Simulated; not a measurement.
ZnPt: one input, then a changed one

The cell is COD entry 1522602, as deposited and not checked against the literature; nothing was relaxed.

First run: DFT, LDA, all-electron LAPW, scalar-relativistic.

Command: `dft run input.yaml --threads 1 --pin off --max-ram 2048MiB --backend cpu --events-out ev --progress --plain --runs-dir out` The run took 50 s on 1 thread of Arm Neoverse V1 (shared host), peak memory 0.62 GiB.

```yaml
crystal:
  lattice:
    - [2.864, 0.0, 0.0]
    - [0.0, 2.864, 0.0]
    - [0.0, 0.0, 3.51]
  atoms:
    - { symbol: Zn, position: [0.5, 0.5, 0.5] }
    - { symbol: Pt, position: [0.0, 0.0, 0.0] }
kpoints:
  mp_grid: { grid: [11, 11, 9] }
  band_path:
    path:
      - [0.0, 0.0, 0.0]
      - [0.0, 0.5, 0.0]
      - [0.5, 0.5, 0.0]
      - [0.0, 0.0, 0.0]
      - [0.0, 0.0, 0.5]
      - [0.0, 0.5, 0.5]
      - [0.5, 0.5, 0.5]
      - [0.0, 0.0, 0.5]
      - [0.0, 0.5, 0.0]
    npoints: 5
scf:
  occupations: { method: fermi_dirac, width: 0.05 }
hamiltonian:
  xc: lda
  pseudopotentials: { kind: all_electron, lapw: { basis_error: 0.00025 } }
output:
  forces: true
  stress: true
  eigenvalues: true
```

Result: converged; pressure -10.98 GPa; no gap on the k mesh; 8 SCF iterations.

Spin–orbit coupling is left out, though it moves levels of the heavy atoms by tenths of an eV or more.

The input is then changed:

```diff
@@ -8,5 +8,5 @@
     - { symbol: Pt, position: [0.0, 0.0, 0.0] }
 kpoints:
-  mp_grid: { grid: [11, 11, 9] }
+  mp_grid: { grid: [11, 11, 9], shift: [0.5, 0.5, 0.5] }
   band_path:
     path:
@@ -24,6 +24,7 @@
   occupations: { method: fermi_dirac, width: 0.05 }
 hamiltonian:
-  xc: lda
+  xc: pbesol
   pseudopotentials: { kind: all_electron, lapw: { basis_error: 0.00025 } }
+  dispersion: d3bj
 output:
   forces: true
```

Q: What does the second run give?

A: It converged; pressure -12.17 GPa; no gap on the k mesh; 10 SCF iterations.
